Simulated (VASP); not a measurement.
Here is a VASP 6.6.1 calculation.

File INCAR:

```
PREC = Accurate
ENCUT = 500
EDIFF = 1E-6
ISMEAR = 0
SIGMA = 0.05
LREAL = F
LASPH = T
NELM = 80
ALGO = Normal
ISIF = 2
LWAVE = F
LCHARG = F
GGA = PS
LUSE_VDW = T
IVDW_NL = 2
BPARAM = 20.0
CPARAM = 0.0093
IBRION = 2
NSW = 40
EDIFFG = -0.01
```

File KPOINTS:

```
Automatic mesh
0
Gamma
  8 8 8
```

File POSCAR:

```
Li2S
1.0
   -0.0205400000      2.9317240000      2.8927060000
    2.7741650000      0.0013140000      2.8708520000
    2.7408810000      2.8765860000      0.0345980000
S Li
1 2
Selective dynamics
Direct
    0.0000000000      0.0000000000      0.0000000000  F F F
    0.7500000000      0.7500000000      0.7500000000  T T T
    0.2500000000      0.2500000000      0.2500000000  T T T
```

Potentials or basis: VASP PAW PBE potentials, release 54 (S, Li).

Command:

```sh
$ cat potpaw_PBE.54/S/POTCAR potpaw_PBE.54/Li/POTCAR > POTCAR
$ mpirun -np 1 vasp_std > vasp.out
```

Problem. Estimate the energy gained by relaxing.

Solution. 0.1 meV/atom.

Problem. What does it give for the band gap on the k mesh?

Solution. 2.99 eV, indirect (least direct gap 3.99 eV).

Stress tensor (GPa, compression positive):
```
 1.06  0.64 -0.16
 0.64 -1.97 -0.66
-0.16 -0.66 -1.07
```

Caveat: the PAW data sets were made with another functional, which shifts forces and pressure a little. A k mesh can miss the band edges.

The VASP run behind this (3 atoms in its input) took 86 s of wall time on one MPI rank of AMD EPYC 9R45 (Zen 5). The host was shared, so the time is rough.
